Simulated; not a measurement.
The cell is COD entry 9008765, as deposited and not checked against the literature; nothing was relaxed. The listed cell was then made from it by scaling, straining or moving an atom.

An input for VN: DFT, PBE, PAW with the program's default frozen-core files, scalar-relativistic.

Command: `dft run input.yaml --threads 1 --pin off --max-ram 3072MiB --backend cpu --events-out ev --progress --plain --runs-dir out` The run took 10 s on 1 thread of Intel(R) Xeon(R) Platinum 8488C (Sapphire Rapids), with other jobs on the host, peak memory 0.5 GiB.

```yaml
crystal:
  lattice:
    - [0.0, 2.064, 2.00208]
    - [2.064, 0.0, 2.00208]
    - [2.064, 2.064, 0.0]
  atoms:
    - { symbol: V, position: [0.0, 0.0, 0.0], spin: 1.5 }
    - { symbol: "N", position: [0.5, 0.5, 0.5] }
magnetization:
  spin_polarized: true
kpoints:
  mp_grid: { grid: [14, 14, 14] }
scf:
  occupations: { method: fermi_dirac, width: 0.08 }
hamiltonian:
  xc: pbe
  pseudopotentials: { kind: paw }
output:
  forces: true
  stress: true
  eigenvalues: true
  efg: { contact_densities: true }
  write_density: true
  write_potential: true
  elf: true
  volumetric_format: npy
```

Set-up and iterations as logged by the program (the results part is left out, to be predicted):

```
Engine: dft
Pseudopotentials: kind: paw
Pseudopotential: V, paw, valence charge 13, recommended cutoff 420 eV (normal)
Pseudopotential: N, paw, valence charge 5, recommended cutoff 420 eV (normal)
Functional definition: PBE
  parameter kappa = 0.804
  parameter beta = 0.06672455060314922
  exchange = pbe_x(kappa = kappa, mu = beta*pi^2/3)
  correlation = pbe_c(beta = beta)
Crystal: 2 atoms, lattice volume = 17.058 Å³
Basis set: ecut = 420 eV, 331 PW (Γ), exchange–correlation on 40×40×40 points (8 copies of the dense FFT grid, shifted against one another)
Bands: 14, of which v1, the nominal top of the filled ones, is band 9 counted from 1 (8 counted from 0)
Symmetry: 16 space group operations
Space group: I4/mmm (ITA 139), of the structure as read, at distance tolerance 2.6e-5 Å
Magnetic group: BNS 139.531 (UNI 1191), of the structure as read, at distance tolerance 2.6e-5 Å
k-points: 244 of 2744
Non-local potential: V, projectors of the file, l = 0: 3, l = 1: 2, l = 2: 3, l = 3: 1
Non-local potential: N, projectors of the file, l = 0: 2, l = 1: 2, l = 2: 1
PAW form: soft (Blöchl's): semilocal exchange-correlation on the pseudo side does not see the compensation charge
PAW one-centre angular grid: V, 590 points (default); XC on 64 Gauss nodes
PAW one-centre angular grid: N, 110 points (default); XC on 64 Gauss nodes
Initial density: superposition of atomic densities (chi_scale 0.1, normalization cell, long waves kept (reshape's long-wave potential 0.00 eV rms))
Starting moments: Σ|m| = 1.5 μB on 1 of 2 sites
Initial wavefunctions: pseudopotential atomic-orbital guess
Functional: x = pbe(κ = 0.804, μ = 0.2195149727645171), c = pbe(β = 0.06672455060314922)
SCF iter   1: F=—  HF=-3299.190374 eV  |F-HF|=—  |Δ(HF+E_count)|=         —  Δρ=1.22e-1 (↑1.22e-1 ↓6.71e-2)  dr2=2.38e0  dr2_m=1.03e0  β_m=0.30  ethr=3.10e-3  ⟨swp⟩=4.4  Hψ=31443  notcnv=0
Mixer restart at iter 1: flushing history
SCF iter   2: F=—  HF=-3298.140535 eV  |F-HF|=—  |Δ(HF+E_count)|=    1.05e0  Δρ=7.03e-2 (↑7.03e-2 ↓5.10e-2)  dr2=4.36e-1  dr2_m=4.94e-1  β_m=0.49  ethr=3.10e-3  ⟨swp⟩=2.2  Hψ=13253  notcnv=0
SCF iter   3: F=—  HF=-3298.185646 eV  |F-HF|=—  |Δ(HF+E_count)|=   4.51e-2  Δρ=2.27e-2 (↑2.25e-2 ↓2.27e-2)  dr2=1.13e-2  dr2_m=7.43e-2  β_m=0.64  ethr=2.42e-3  ⟨swp⟩=1.6  Hψ=8205  notcnv=0
SCF iter   4: F=—  HF=-3298.343398 eV  |F-HF|=—  |Δ(HF+E_count)|=   1.58e-1  Δρ=4.88e-3 (↑3.98e-3 ↓4.88e-3)  dr2=1.12e-3  dr2_m=2.59e-3  β_m=0.82  ethr=6.25e-5  ⟨swp⟩=2.2  Hψ=14309  notcnv=0
SCF iter   5: F=—  HF=-3298.342074 eV  |F-HF|=—  |Δ(HF+E_count)|=   1.32e-3  Δρ=3.11e-3 (↑3.11e-3 ↓2.26e-3)  dr2=4.59e-3  dr2_m=4.39e-5  β_m=0.71  ethr=6.24e-6  ⟨swp⟩=2.0  Hψ=14577  notcnv=0
SCF iter   6: F=—  HF=-3298.342721 eV  |F-HF|=—  |Δ(HF+E_count)|=   6.47e-4  Δρ=9.35e-4 (↑9.35e-4 ↓4.66e-4)  dr2=1.84e-4  dr2_m=4.13e-5  β_m=0.85  ethr=6.24e-6  ⟨swp⟩=2.0  Hψ=13294  notcnv=0
SCF iter   7: F=—  HF=-3298.342994 eV  |F-HF|=—  |Δ(HF+E_count)|=   2.73e-4  Δρ=6.06e-4 (↑6.06e-4 ↓1.92e-4)  dr2=6.19e-5  dr2_m=1.82e-5  β_m=0.93  ethr=1.02e-6  ⟨swp⟩=2.1  Hψ=8763  notcnv=0
SCF iter   8: F=—  HF=-3298.343015 eV  |F-HF|=—  |Δ(HF+E_count)|=   2.07e-5  Δρ=9.90e-5 (↑7.93e-5 ↓9.90e-5)  dr2=5.76e-6  dr2_m=2.47e-8  β_m=0.82  ethr=3.44e-7  ⟨swp⟩=2.1  Hψ=9285  notcnv=0
SCF iter   9: F=—  HF=-3298.343015 eV  |F-HF|=—  |Δ(HF+E_count)|=   3.33e-7  Δρ=8.32e-6 (↑7.37e-6 ↓8.32e-6)  dr2=8.97e-9  dr2_m=6.85e-9  β_m=0.91  ethr=3.20e-8  ⟨swp⟩=2.3  Hψ=9301  notcnv=0
SCF iter  10: F=—  HF=-3298.343015 eV  |F-HF|=—  |Δ(HF+E_count)|=   5.20e-9  Δρ=1.47e-6 (↑1.17e-6 ↓1.47e-6)  dr2=1.41e-10  dr2_m=2.46e-10  β_m=0.96  ethr=4.99e-11  ⟨swp⟩=2.1  Hψ=11145  notcnv=0
SCF iter  11: F=—  HF=-3298.343015 eV  |F-HF|=—  |Δ(HF+E_count)|=  2.00e-10  Δρ=7.59e-7 (↑7.59e-7 ↓3.92e-7)  dr2=2.38e-10  dr2_m=7.21e-12  β_m=0.98  ethr=1.00e-12  ⟨swp⟩=2.0  Hψ=11576  notcnv=0
SCF iter  12: F=-3298.343015 eV  HF=-3298.343015 eV  |F-HF|=3.50e-11  |Δ(HF+E_count)|=  2.14e-11  Δρ=2.91e-7 (↑2.91e-7 ↓1.83e-7)  dr2=4.00e-11  dr2_m=5.98e-13  ethr=1.00e-12  ⟨swp⟩=3.5  Hψ=26791  notcnv=0
```

**Question.** What pressure will this run report?

**Answer.** 8.24 GPa (positive in compression).

**Question.** What moment will the cell end with?

**Answer.** 0.00 μB.
